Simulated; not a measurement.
Space group P4/nmm:1 (No. 129). a = 3.671 Å, b = 3.671 Å, c = 5.777 Å, α = 90.00°, β = 90.00°, γ = 90.00°
```
atom site symmetry x y z
  Fe    2a      -4m2  0.0000  0.0000  0.0000
  Fe    2c       4mm  0.0000  0.5000  0.3145
  As    2c       4mm  0.0000  0.5000  0.7346
```

Equation of state of this Fe$_{2}$As structure (not necessarily the ground state), with shape and atoms relaxed at each volume where symmetry leaves them free. It has no gap at any of these volumes. The calculation used an electronic-structure code, DFT PBE, scalar-relativistic, plane waves, PAW.

Settings: cutoff 420 eV, Γ-centred mesh 10×10×6 on the computed 6-atom cell, Gaussian smearing of 0.10 eV; collinear spin.

```csv
V (Å³/atom),E − E(largest V) (meV/atom),P (GPa)
11.421,67.29,21.04
11.810,25.99,13.38
12.200,1.82,7.19
12.589,-11.86,4.18
12.978,-17.45,0.01
13.368,-13.00,-3.74
13.757,0.00,-6.87
```

**Question.** Does one Birch–Murnaghan curve describe these points?

**Answer.** Not well: the fit leaves 0.73 meV/atom rms, which suggests a change of structure or state along the series.

Only parallel moments were tried here.

Time and hardware: 7 of the runs behind this (inputs of 6 atoms) took 3.6 to 23 min of wall time each (median 3.9 min), on 1 to 2 threads of Arm Neoverse V1 or Intel Xeon at 2.5 GHz (Skylake/Cascade Lake). The hosts were shared, so the times are rough. The program was a development build.
